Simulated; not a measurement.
## ZrH: what symmetry allows forces and stress to be

```yaml
crystal:
  lattice:
    - [3.41255, 0.04002, 0.00000]
    - [0.04002, 3.41255, 0.00000]
    - [0.00000, 0.00000, 5.05859]
  atoms:
    - { symbol: Zr, position: [0.01119, 0.49796, 0.00000] }
    - { symbol: Zr, position: [0.49796, 0.01119, 0.50000] }
    - { symbol: H, position: [0.99543, 0.99543, 0.75000] }
    - { symbol: H, position: [0.99543, 0.99543, 0.25000] }
```

These are results of an electronic-structure code, DFT PBEsol, scalar-relativistic, plane waves, PAW, not measurements.

Cutoff 420 eV; k points 12×12×8 on the computed 4-atom cell (Γ-centred); Gaussian smearing, width 0.10 eV; no spin polarisation.

This distorted cell has space group Ama2, with 4 operations.

**Question.** Without a calculation: in which directions can each atom feel a force?

**Answer.** A force must be left unchanged by every operation that keeps its atom in place, so it lies in the space that those operations leave fixed. Atoms that the group maps onto each other feel forces of one size.
| atom | site symmetry | operations at the site | equivalent to atom | allowed force (Cartesian) |
| --- | --- | --- | --- | --- |
| Zr1 | m.. | 2 | 1 | in the plane normal to (0.00, 0.00, 1.00) |
| Zr2 | m.. | 2 | 1 | in the plane normal to (0.00, 0.00, 1.00) |
| H3 | ..2 | 2 | 3 | along (0.71, 0.71, 0.00) |
| H4 | ..2 | 2 | 3 | along (0.71, 0.71, 0.00) |

That leaves 3 independent force components of 12, tied by 1 condition that the forces sum to zero, so 2 remain. A relaxation in this cell that keeps the symmetry moves the atoms in these directions alone.

**Question.** And the stress tensor?

**Answer.** It must be invariant under the point group, which leaves 3 independent components: yz, xz vanish; xx = yy.

**Question.** Do the computed values obey this?

**Answer.** Yes. Forces (eV/Å):
```
Zr1 -0.173 -0.001  0.000
Zr2 -0.001 -0.173  0.000
H3   0.087  0.087  0.000
H4   0.087  0.087  0.000
```

Stress (GPa, compression positive, xx yy zz yz xz xy): -14.15 -14.15 -12.10 0.00 0.00 -0.28. The program imposes the same operations on density, forces and stress, so this confirms the analysis and is no independent test of the calculation.

The PBEsol single point behind this (4 atoms in its input) took 19 s on one thread (processor not recorded). Launch command: `dft run input.yaml --threads 1 --pin off --max-ram 1331MiB --backend cpu --events-out ev --progress --plain --runs-dir out`. The program was a development build.
